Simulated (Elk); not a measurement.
**HgSe: equation of state with PBEsol**

The system is HgSe.

```
Hg Se
1.0
     0.00000    2.90461    2.90461
     2.90461    0.00000    2.90461
     2.90461    2.90461    0.00000
Hg Se
1 1
Direct
  0.00000 0.00000 0.00000
  0.50000 0.50000 0.50000
```

Measurements of this composition are mostly on another form, of space group No. 216.

- Program: Elk 11.2.3 (patched build)
- Task: equation of state
- Functional: PBEsol
- Potentials or basis: APW+lo converged
- rgkmax: 10
- k mesh: 8 × 8 × 8
- Occupations: fermi-dirac, width 0.05 eV
- Spin: no spin polarisation
- Muffin-tin radii: Hg 2.77, Se 2.37 bohr
- gmaxvr: 20
- lmaxapw: 10
- lmaxo: 8
- nrmtscf: 1.5
- nxlo: 2
- lorbcnd: yes
- nempty: 8
- epspot: 1e-06
- epsengy: 1e-05
- maxscl: 120
- tforce: yes

```
Equilibrium volume : 22.80 Å³/atom (rough: see the caveat)
Bulk modulus       : 72 GPa (rough)
```

Energy against volume, from the lowest point:
```
volume (Å³/atom)  energy (meV/atom)
          23.035               0.00
          23.525               4.29
          24.015              12.43
          24.506              23.98
          24.996              38.49
          25.486              55.56
          25.976              74.88
```

All runs of the series together: 7.2 min on 2 threads of Arm Neoverse N1, with other jobs on the host.

Caveat: the minimum lies near or beyond the end of the volumes run. The run has no spin-orbit coupling, so splittings on Hg are missing.
